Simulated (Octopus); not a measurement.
# AlAg: equation of state with PBEsol

Crystal: AlAg.

```xyz
2
Lattice="2.9264 0.0000 0.0000 -1.4632 2.5343 0.0000 0.0000 0.0000 4.4276" Properties=species:S:1:pos:R:3 pbc="T T T"
Ag    1.4632    0.8448    0.0000
Al    0.0000    0.0000    2.2138
```

The cell comes from a database or a generator and needn't be the stable form of this composition.

- Program: Octopus 16.4
- Task: equation of state
- Functional: PBEsol
- Potentials or basis: pseudodojo_pbesol (PseudoDojo 0.4, PBEsol)
- k mesh: 10 × 10 × 6
- Occupations: fermi-dirac, width 0.05 eV
- Spin: no spin polarisation
- Eigensolver: chebyshev_filter
- Volume scales: [0.94, 0.96, 0.98, 1.0, 1.02, 1.04, 1.06]
- k-point symmetries used: yes
- ConvRelDens: 3e-07
- ExtraStates: 8
- DerivativesOrder: 8

The equilibrium volume is 16.13 Å³/atom and the bulk modulus at fixed shape and positions is 114 GPa. The pressure derivative of the bulk modulus is 6.6 (rough: it moves with the points fitted).

Energy against volume, from the lowest point:
| volume (Å³/atom) | energy (meV/atom) |
| --- | --- |
| 15.433 | 12.11 |
| 15.762 | 3.26 |
| 16.090 | 0.00 |
| 16.418 | 2.16 |
| 16.747 | 7.67 |
| 17.075 | 17.07 |
| 17.404 | 29.69 |

All runs of the series together: 38 min on 1 thread of Arm Neoverse V2, with other jobs on the host.

Caveat: the number of grid points is fixed, so the spacing changes with the cell, which shifts volumes and moduli; the cell was scaled at fixed shape and fractional positions, which overstates the stiffness of a crystal with free parameters, most of all of layers and chains.
